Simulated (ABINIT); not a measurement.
# ZrS (Fm-3m) in ABINIT: equation of state

Aim: energy against volume of ZrS in PBE, for its equilibrium volume and stiffness.

All numbers are computed with ABINIT 10.8.3 (patched build); they aren't measurements. Logs are shortened: lines on timing, memory, paths and dates and some standing lists are left out, and cuts for length are marked. The log counts tension as positive stress, the text compression.

### 1 The structure

Symmetry: Fm-3m, No. 225, cubic system. Conventional cell: a = 5.250 Å, b = 5.250 Å, c = 5.250 Å, α = 90.00°, β = 90.00°, γ = 90.00°. Zr (site symmetry m-3m) has 6 S at 2.62 Å as nearest neighbours. S (site symmetry m-3m) has 6 Zr at 2.62 Å as nearest neighbours.

### 2 Equation of state, PBE

run.abi reads:

```
# Datasets: one volume each
ndtset 7
getwfk -1
scalecart1 3*0.9795861087
scalecart2 3*0.9864848297
scalecart3 3*0.9932883884
scalecart4 3*1.0000000000
scalecart5 3*1.0066227096
scalecart6 3*1.0131594038
scalecart7 3*1.0196128224

# Pseudopotentials
pp_dirpath "./"
pseudos "Zr.GGA_PBE-JTH.xml, S.GGA_PBE-JTH.xml"

# Structure
acell 7.0152503259 7.0152503259 7.0152503259
rprim
     0.0000000000     0.7071067812     0.7071067812
     0.7071067812     0.0000000000     0.7071067812
     0.7071067812     0.7071067812     0.0000000000
ntypat 2
znucl 40 16
natom 2
typat 1 2
xred
     0.0000000000     0.0000000000     0.0000000000
     0.5000000000     0.5000000000     0.5000000000

# Plane-wave basis
ecut 20.0
pawecutdg 40.0

# k points
kptopt 1
ngkpt 9 9 9
nshiftk 1
shiftk 0.0 0.0 0.0

# Exchange and correlation
ixc 11

# Bands and occupations
nband 13
occopt 3
tsmear 0.05 eV

# SCF cycle
nstep 100
tolvrs 1.0e-9

# Output
iomode 3
prtwf 1
prtden 0
prteig 0
prtebands 0
enunit 1
```

Potentials or basis: JTH PAW PBE v2.0.

The run is started by

```
$ abinit run.abi > log 2>&1
```

run.abo:

```text
.Version 10.8.3 of ABINIT
 DATASET    1 : space group Fm -3 m (#225); Bravais cF (face-center cubic)
================================================================================
 Values of the parameters that define the memory need for DATASET  1.
     intxc =       0    ionmov =       0      iscf =      17    lmnmax =      18
     lnmax =       6     mgfft =      30  mpssoang =       3    mqgrid =    3001
     natom =       2  nloc_mem =       2    nspden =       1   nspinor =       1
    nsppol =       1      nsym =      48    n1xccc =       1    ntypat =       2
    occopt =       3   xclevel =       2
       mpw =        1002          nfft =       27000          nkpt =          35
 PAW method is used; the additional fine FFT grid is defined by:
   mgfftf=        40    nfftf =     64000
================================================================================
================================================================================
[... 71 lines left out ...]
 DATASET    7 : space group Fm -3 m (#225); Bravais cF (face-center cubic)
================================================================================
 Values of the parameters that define the memory need for DATASET  7.
     intxc =       0    ionmov =       0      iscf =      17    lmnmax =      18
     lnmax =       6     mgfft =      30  mpssoang =       3    mqgrid =    3001
     natom =       2  nloc_mem =       2    nspden =       1   nspinor =       1
    nsppol =       1      nsym =      48    n1xccc =       1    ntypat =       2
    occopt =       3   xclevel =       2
       mpw =        1125          nfft =       27000          nkpt =          35
 PAW method is used; the additional fine FFT grid is defined by:
   mgfftf=        45    nfftf =     91125
================================================================================
================================================================================

--------------------------------------------------------------------------------
------------- Echo of variables that govern the present computation ------------
--------------------------------------------------------------------------------
 -outvars: echo values of preprocessed input variables --------
            acell      7.0152503259E+00  7.0152503259E+00  7.0152503259E+00 Bohr
              amu      9.12240000E+01  3.20660000E+01
             ecut      2.00000000E+01 Hartree
           enunit           1
           getwfk          -1
              ixc          11
           jdtset        1    2    3    4    5    6    7
         kptrlatt        9    0    0      0    9    0      0    0    9
          kptrlen1     6.18483759E+01
          kptrlen2     6.22839422E+01
          kptrlen3     6.27135002E+01
          kptrlen4     6.31372529E+01
          kptrlen5     6.35553926E+01
          kptrlen6     6.39681015E+01
          kptrlen7     6.43755527E+01
            natom           2
            nband          13
           ndtset           7
            ngfft          30      30      30
          ngfftdg1         40      40      40
          ngfftdg2         40      40      40
          ngfftdg3         40      40      40
          ngfftdg4         40      40      40
          ngfftdg5         45      45      45
          ngfftdg6         45      45      45
          ngfftdg7         45      45      45
             nkpt          35
            nstep         100
             nsym          48
           ntypat           2
           occopt           3
        pawecutdg      4.00000000E+01 Hartree
         pawxcdev           0
           prtden           0
        prtebands           0
           prteig           0
            rprim1     0.0000000000E+00  6.9267198023E-01  6.9267198023E-01
                       6.9267198023E-01  0.0000000000E+00  6.9267198023E-01
                       6.9267198023E-01  6.9267198023E-01  0.0000000000E+00
            rprim2     0.0000000000E+00  6.9755011263E-01  6.9755011263E-01
                       6.9755011263E-01  0.0000000000E+00  6.9755011263E-01
                       6.9755011263E-01  6.9755011263E-01  0.0000000000E+00
            rprim3     0.0000000000E+00  7.0236095512E-01  7.0236095512E-01
                       7.0236095512E-01  0.0000000000E+00  7.0236095512E-01
                       7.0236095512E-01  7.0236095512E-01  0.0000000000E+00
            rprim4     0.0000000000E+00  7.0710678120E-01  7.0710678120E-01
                       7.0710678120E-01  0.0000000000E+00  7.0710678120E-01
                       7.0710678120E-01  7.0710678120E-01  0.0000000000E+00
            rprim5     0.0000000000E+00  7.1178974407E-01  7.1178974407E-01
                       7.1178974407E-01  0.0000000000E+00  7.1178974407E-01
                       7.1178974407E-01  7.1178974407E-01  0.0000000000E+00
            rprim6     0.0000000000E+00  7.1641188486E-01  7.1641188486E-01
                       7.1641188486E-01  0.0000000000E+00  7.1641188486E-01
                       7.1641188486E-01  7.1641188486E-01  0.0000000000E+00
            rprim7     0.0000000000E+00  7.2097514092E-01  7.2097514092E-01
                       7.2097514092E-01  0.0000000000E+00  7.2097514092E-01
                       7.2097514092E-01  7.2097514092E-01  0.0000000000E+00
          spgroup         225
           tolvrs      1.00000000E-09
           tsmear      1.83746611E-03 Hartree
            typat      1  2
           useylm           1
           xangst1     0.0000000000E+00  0.0000000000E+00  0.0000000000E+00
                       2.5714135337E+00  2.5714135337E+00  2.5714135337E+00
           xangst2     0.0000000000E+00  0.0000000000E+00  0.0000000000E+00
                       2.5895226763E+00  2.5895226763E+00  2.5895226763E+00
           xangst3     0.0000000000E+00  0.0000000000E+00  0.0000000000E+00
                       2.6073820178E+00  2.6073820178E+00  2.6073820178E+00
           xangst4     0.0000000000E+00  0.0000000000E+00  0.0000000000E+00
                       2.6249999983E+00  2.6249999983E+00  2.6249999983E+00
           xangst5     0.0000000000E+00  0.0000000000E+00  0.0000000000E+00
                       2.6423846110E+00  2.6423846110E+00  2.6423846110E+00
           xangst6     0.0000000000E+00  0.0000000000E+00  0.0000000000E+00
                       2.6595434332E+00  2.6595434332E+00  2.6595434332E+00
           xangst7     0.0000000000E+00  0.0000000000E+00  0.0000000000E+00
                       2.6764836570E+00  2.6764836570E+00  2.6764836570E+00
            xcart1     0.0000000000E+00  0.0000000000E+00  0.0000000000E+00
                       4.8592673351E+00  4.8592673351E+00  4.8592673351E+00
            xcart2     0.0000000000E+00  0.0000000000E+00  0.0000000000E+00
                       4.8934886550E+00  4.8934886550E+00  4.8934886550E+00
            xcart3     0.0000000000E+00  0.0000000000E+00  0.0000000000E+00
                       4.9272379193E+00  4.9272379193E+00  4.9272379193E+00
            xcart4     0.0000000000E+00  0.0000000000E+00  0.0000000000E+00
                       4.9605310773E+00  4.9605310773E+00  4.9605310773E+00
            xcart5     0.0000000000E+00  0.0000000000E+00  0.0000000000E+00
                       4.9933832340E+00  4.9933832340E+00  4.9933832340E+00
            xcart6     0.0000000000E+00  0.0000000000E+00  0.0000000000E+00
                       5.0258087088E+00  5.0258087088E+00  5.0258087088E+00
            xcart7     0.0000000000E+00  0.0000000000E+00  0.0000000000E+00
                       5.0578210923E+00  5.0578210923E+00  5.0578210923E+00
             xred      0.0000000000E+00  0.0000000000E+00  0.0000000000E+00
                       5.0000000000E-01  5.0000000000E-01  5.0000000000E-01
            znucl       40.00000   16.00000

================================================================================

 chkinp: Checking input parameters for consistency, jdtset=   1.

 chkinp: Checking input parameters for consistency, jdtset=   2.

 chkinp: Checking input parameters for consistency, jdtset=   3.

 chkinp: Checking input parameters for consistency, jdtset=   4.
[... 31 lines left out ...]
 getcut: wavevector=  0.0000  0.0000  0.0000  ngfft=  30  30  30
         ecut(hartree)=     20.000   => boxcut(ratio)=   2.17089

 Fine grid specifications (used for densities):

 getcut: wavevector=  0.0000  0.0000  0.0000  ngfft=  40  40  40
         ecut(hartree)=     40.000   => boxcut(ratio)=   2.04446

--- Pseudopotential description ------------------------------------------------
- pspini: atom type   1  psp file is ./Zr.GGA_PBE-JTH.xml
 Pseudopotential format is: paw10
 basis_size (lnmax)=  6 (lmn_size= 18), orbitals=   0   0   1   1   2   2
 Spheres core radius: rc_sph= 2.22030268
 Shapefunction is BESSEL type: shapef(r,l)=aa(1,l)*jl(q(1,l)*r)+aa(2,l)*jl(q(2,l)*r)
 Radius for shape functions =  2.22030268
 Compensation charge density is not taken into account in XC energy/potential

- pspini: atom type   2  psp file is ./S.GGA_PBE-JTH.xml
 Pseudopotential format is: paw10
 basis_size (lnmax)=  4 (lmn_size=  8), orbitals=   0   0   1   1
 Spheres core radius: rc_sph= 1.90380259
 Shapefunction is SIN type: shapef(r)=[sin(pi*r/rshp)/(pi*r/rshp)]**2
 Radius for shape functions =  1.40128485
 Compensation charge density is not taken into account in XC energy/potential

   3.39016344E+02                                ecore*ucvol(ha*bohr**3)
--------------------------------------------------------------------------------

[... 7 lines left out ...]

     iter   Etot(hartree)      deltaE(h)  residm     nres2
 ETOT  1  -57.864414711621    -5.786E+01 3.528E-01 6.588E+00
 ETOT  2  -57.934846478416    -7.043E-02 1.487E-02 8.735E-01
 ETOT  3  -57.935028784937    -1.823E-04 1.691E-03 2.141E-01
 ETOT  4  -57.935049890957    -2.111E-05 1.995E-03 1.015E-03
 ETOT  5  -57.935053037336    -3.146E-06 4.460E-04 2.736E-04
 ETOT  6  -57.935053742908    -7.056E-07 4.577E-04 5.888E-06
 ETOT  7  -57.935053722462     2.045E-08 8.835E-05 4.027E-07
 ETOT  8  -57.935053723669    -1.208E-09 9.831E-05 1.676E-08
 ETOT  9  -57.935053723642     2.726E-11 4.642E-05 5.655E-09
 ETOT 10  -57.935053723637     5.301E-12 4.775E-05 3.203E-11
[... 1195 lines left out ...]
 Cartesian components of stress tensor (hartree/bohr^3)
  sigma(1 1)=  2.83050162E-04  sigma(3 2)=  0.00000000E+00
  sigma(2 2)=  2.83050162E-04  sigma(3 1)=  0.00000000E+00
  sigma(3 3)=  2.83050162E-04  sigma(2 1)=  0.00000000E+00

-Cartesian components of stress tensor (GPa)         [Pressure= -8.3276E+00 GPa]
- sigma(1 1)=  8.32762328E+00  sigma(3 2)=  0.00000000E+00
- sigma(2 2)=  8.32762328E+00  sigma(3 1)=  0.00000000E+00
- sigma(3 3)=  8.32762328E+00  sigma(2 1)=  0.00000000E+00

== END DATASET(S) ==============================================================
================================================================================

 -outvars: echo values of variables after computation  --------
            acell      7.0152503259E+00  7.0152503259E+00  7.0152503259E+00 Bohr
           etotal1    -5.7935053724E+01
           etotal2    -5.7935978349E+01
           etotal3    -5.7936381214E+01
           etotal4    -5.7936318839E+01
           etotal5    -5.7935837105E+01
           etotal6    -5.7934984985E+01
           etotal7    -5.7933792531E+01
            fcart1    -0.0000000000E+00 -0.0000000000E+00 -0.0000000000E+00
                      -0.0000000000E+00 -0.0000000000E+00 -0.0000000000E+00
            fcart2    -0.0000000000E+00 -0.0000000000E+00 -0.0000000000E+00
                      -0.0000000000E+00 -0.0000000000E+00 -0.0000000000E+00
            fcart3    -0.0000000000E+00 -0.0000000000E+00 -0.0000000000E+00
                      -0.0000000000E+00 -0.0000000000E+00 -0.0000000000E+00
            fcart4    -0.0000000000E+00 -0.0000000000E+00 -0.0000000000E+00
                      -0.0000000000E+00 -0.0000000000E+00 -0.0000000000E+00
            fcart5    -0.0000000000E+00 -0.0000000000E+00 -0.0000000000E+00
                      -0.0000000000E+00 -0.0000000000E+00 -0.0000000000E+00
            fcart6    -0.0000000000E+00 -0.0000000000E+00 -0.0000000000E+00
                      -0.0000000000E+00 -0.0000000000E+00 -0.0000000000E+00
            fcart7    -0.0000000000E+00 -0.0000000000E+00 -0.0000000000E+00
                      -0.0000000000E+00 -0.0000000000E+00 -0.0000000000E+00
            rprim1     0.0000000000E+00  6.9267198023E-01  6.9267198023E-01
[... 30 lines left out ...]
           strten6     2.1837153927E-04  2.1837153927E-04  2.1837153927E-04
                       0.0000000000E+00  0.0000000000E+00  0.0000000000E+00
           strten7     2.8305016198E-04  2.8305016198E-04  2.8305016198E-04
                       0.0000000000E+00  0.0000000000E+00  0.0000000000E+00
           xangst1     0.0000000000E+00  0.0000000000E+00  0.0000000000E+00
                       2.5714135337E+00  2.5714135337E+00  2.5714135337E+00
           xangst2     0.0000000000E+00  0.0000000000E+00  0.0000000000E+00
                       2.5895226763E+00  2.5895226763E+00  2.5895226763E+00
           xangst3     0.0000000000E+00  0.0000000000E+00  0.0000000000E+00
                       2.6073820178E+00  2.6073820178E+00  2.6073820178E+00
           xangst4     0.0000000000E+00  0.0000000000E+00  0.0000000000E+00
                       2.6249999983E+00  2.6249999983E+00  2.6249999983E+00
           xangst5     0.0000000000E+00  0.0000000000E+00  0.0000000000E+00
                       2.6423846110E+00  2.6423846110E+00  2.6423846110E+00
           xangst6     0.0000000000E+00  0.0000000000E+00  0.0000000000E+00
                       2.6595434332E+00  2.6595434332E+00  2.6595434332E+00
           xangst7     0.0000000000E+00  0.0000000000E+00  0.0000000000E+00
                       2.6764836570E+00  2.6764836570E+00  2.6764836570E+00
             xred      0.0000000000E+00  0.0000000000E+00  0.0000000000E+00
                       5.0000000000E-01  5.0000000000E-01  5.0000000000E-01
 Calculation completed.
```

It took 1.7 min on 1 thread of Arm Neoverse V1, shared host; peak memory 0.15 GiB.

What came out:

```yaml
Equilibrium_volume: 17.85 Å³/atom
Bulk_modulus: 133 GPa
Pressure_derivative_of_the_bulk_modulus: 4.4
```

Energy against volume, from the lowest point:
```
volume (Å³/atom)  energy (meV/atom)
          17.003              18.06
          17.364               5.48
          17.726               0.00
          18.088               0.85
          18.450               7.40
          18.811              19.00
          19.173              35.22
```

Caveat: pressures at fixed basis lie under the slope of the energies.
